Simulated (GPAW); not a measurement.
FeSi2 (Linzhiite):

```
CELL_PARAMETERS angstrom
2.68400 0.00000 0.00000
0.00000 2.68400 0.00000
0.00000 0.00000 5.12800
ATOMIC_POSITIONS crystal
Fe 0.00000 0.00000 0.00000
Si 0.50000 0.50000 0.73000
Si 0.50000 0.50000 0.27000
```

- Program: GPAW 26.7.0
- Task: relaxation of cell and atoms
- Functional: PBEsol
- Dispersion: D3(BJ)
- Potentials or basis: PAW data sets generated in the run's folder for this functional
- Cutoff: 600 eV
- Basis: pw
- k mesh: 7 × 7 × 4
- Occupations: fermi-dirac, width 0.05 eV
- Spin: collinear spin, ferromagnetic start
- Starting moments: [3.0, 0.0, 0.0] μB

At the start: pressure -4.3 GPa; volume 12.31 Å³/atom.

Problem. How do energy, volume and symmetry change on relaxing?

Solution. Over 5 steps the energy falls by 6.1 meV/atom and the volume is 12.03 Å³/atom (-2.3 %); space group P4/mmm (No. 123, to 0.05 Å); moment 0.11 μB per cell.

Step by step:
```csv
step,energy change (eV),largest force (eV/Å),pressure (GPa),volume (Å³)
1,0.0000,0.4017,-4.28,36.94
2,-0.0082,0.2415,-3.59,36.77
3,-0.0171,0.1455,-1.04,36.24
4,-0.0178,0.0811,-0.72,36.19
5,-0.0182,0.0036,0.00,36.08
```

Final structure:
```cif
data_structure
_symmetry_space_group_name_H-M 'P 1'
_symmetry_Int_Tables_number 1
_cell_length_a 2.6662
_cell_length_b 2.6662
_cell_length_c 5.0759
_cell_angle_alpha 90.000
_cell_angle_beta 90.000
_cell_angle_gamma 90.000
_cell_volume 36.08
loop_
_atom_site_label
_atom_site_type_symbol
_atom_site_fract_x
_atom_site_fract_y
_atom_site_fract_z
_atom_site_occupancy
Fe1 Fe 0.00000 0.00000 0.00000 1
Si1 Si 0.50000 0.50000 0.72705 1
Si2 Si 0.50000 0.50000 0.27295 1
```

Caveat: each step starts from the last one's moments, so a moment once lost doesn't come back; the real-space grid changes only in steps as the cell moves; pairwise dispersion overbinds metals, which lowers pressure and volume.

Timing: the PBEsol+D3(BJ) cell relaxation behind this (3 atoms in its input) took 2.3 min on one thread of Arm Neoverse V1. The host was shared, so the time is rough.
